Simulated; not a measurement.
TiCo as a strained film

All numbers below come from DFT PBE, scalar-relativistic, plane waves, PAW. Settings: 420 eV cutoff, 18×18×18 k-mesh, Gaussian smearing of 0.10 eV, collinear spin.

Reference structure (relaxed):

```
CELL_PARAMETERS angstrom
2.98559 0.00000 0.00000
0.00000 2.98559 0.00000
0.00000 0.00000 2.98559
ATOMIC_POSITIONS crystal
Ti 0.00000 0.00000 0.00000
Co 0.50000 0.50000 0.50000
```

The a-b plane is strained alike in both directions, as on a substrate, while c and the atoms relax within the symmetry that the strain leaves. Stress is positive in compression; energies are free energies at the smearing used, per atom. In a metal the modulus and the response of c depend on the k mesh and the smearing, and in simple metals such as Al they can be off by tens of per cent.

| strain (%) | c (Å) | σ in plane (GPa) | ΔE (meV/atom) |
| --- | --- | --- | --- |
| -3.0 | 3.0918 | 5.43 | 17.47 |
| -2.0 | 3.0467 | 4.95 | 8.63 |
| -1.0 | 3.0133 | 2.67 | 2.18 |
| +0.0 | 2.9856 | -0.07 | 0.00 |
| +1.0 | 2.9590 | -2.74 | 2.32 |
| +2.0 | 2.9337 | -5.29 | 9.03 |
| +3.0 | 2.9064 | -7.55 | 19.75 |

Task: Get the biaxial modulus twice, from the stresses and from the energies of the innermost pair.

Result: From stress: M = −Δσ/Δε = (2.67 − (-2.74)) / 0.020 = 270 GPa. Two in-plane directions each store σε/2, so the energy density is Mε²: M = (mean ΔE)/(V ε²) = 2.25 meV / (13.306 Å³ × 0.010²) × 0.16022 GPa Å³/meV = 271 GPa. The two agree.

Task: How well does Mε², with M from the stresses, predict the outermost points?

Result: 20.2 meV predicted against 17.5 computed at -3.0 %; 20.2 meV predicted against 19.8 computed at +3.0 %. The departures hold terms beyond second order and the noise of the energies.

Task: How does c respond, and up to what thickness can a film with 1 % or 2 % misfit stay coherent on a thick substrate?

Result: c answers with ε_c = −0.91 ε. In an isotropic solid that ratio is 2ν/(1 − ν), so ν = r/(2 + r) = 0.31. A film of thickness h stores Mε²h per area, 27.0 mJ/m² per nm at 1 %. The Matthews–Blakeslee balance for pure edge misfit dislocations, h = b/(8πf(1 + ν)) × (ln(h/b) + 1), with b taken as the in-plane vector a = 2.99 Å, solved by iteration, gives 3.0 nm at f = 1 % and 1.0 nm at 2 %. This is an isotropic estimate in which the moduli cancel; the real Burgers vector, glide system, anisotropy and slow kinetics can shift it by a factor of a few, mostly upward.

Wall-clock times with 2 atoms in the input, where recorded: PBE single point, 12 s; PBE cell relaxation (6 runs), 81 s to 2.7 min each. They ran on one thread of Intel Xeon 6975P-C (Granite Rapids). Launch command: `dft run input.yaml --threads 1 --pin off --max-ram 2560MiB --backend cpu --events-out ev --progress --plain --runs-dir out`. Each time covers all that its run computed. The hosts were shared, so the times are rough. The program was a development build.
